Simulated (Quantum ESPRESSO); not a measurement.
Crystal: CdTe.

```
CELL_PARAMETERS angstrom
4.63327 0.00000 0.00000
-2.31663 4.01253 0.00000
0.00000 0.00000 7.60243
ATOMIC_POSITIONS crystal
Te 0.66667 0.33333 0.87464
Te 0.33333 0.66667 0.37464
Cd 0.66667 0.33333 0.50036
Cd 0.33333 0.66667 0.00036
```

Measurements of this composition are mostly on another form, of space group No. 216.

Base run:

* Program: Quantum ESPRESSO 7.5
* Functional: WC
* Potentials or basis: GBRV 1.5 PBE
* Cutoff: 612 eV
* Density cutoff: 4898 eV
* k mesh: 4 × 4 × 2, shifted
* Occupations: fermi-dirac, width 0.05 eV
* Spin: no spin polarisation

Its results: pressure -0.8 GPa; largest force 0.011 eV/Å.

Problem. The run is repeated on the same cell with these changes: functional from WC to AM05. What comes out?

Solution. Pressure -0.3 GPa; largest force 0.010 eV/Å.

Caveats: the potentials were made for another functional, which shifts forces and pressure.

Run times: two timed runs behind this (inputs of 4 atoms) took 3.5 min of wall time each, on one thread of Intel Xeon Platinum 8488C (Sapphire Rapids). The hosts were shared, so the times are rough.
